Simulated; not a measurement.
ZrNi:

```
Zr Ni
1.0
     1.63400   -4.96850    0.00000
     1.63400    4.96850    0.00000
     0.00000    0.00000    4.10100
Zr Ni
2 2
Direct
  0.36090 0.63910 0.75000
  0.63910 0.36090 0.25000
  0.08170 0.91830 0.75000
  0.91830 0.08170 0.25000
```

Base run:

| Quantity | Value |
| --- | --- |
| Program | unnamed code |
| Functional | r2SCAN |
| Potentials or basis | all-electron LAPW, scalar-relativistic |
| Cutoff | 255 eV (chosen from the basis error) |
| Basis error allowed | 0.002 eV/atom |
| k mesh | 9 × 9 × 7 |
| Occupations | fermi-dirac, width 0.05 eV |
| Spin | collinear spin, ferromagnetic start |
| Starting moments | [0.0, 0.0, 1.0, 1.0] μB |

Its results: pressure -1.1 GPa; net moment 0.00 μB per cell; largest force 0.105 eV/Å.

Problem. The run is repeated on the same cell with these changes: functional from r2SCAN to LDA. What comes out?

Solution. Pressure -8.7 GPa; net moment 0.00 μB per cell; largest force 0.188 eV/Å.

Caveats: the starting moments weren't kept.

Wall-clock times with 4 atoms in the input: LDA band structure, 78 s; r2SCAN band structure, 2 min. They ran on 4 threads of Arm Neoverse V1. Each time covers all that its run computed. The hosts were shared with other jobs. The program was a development build.
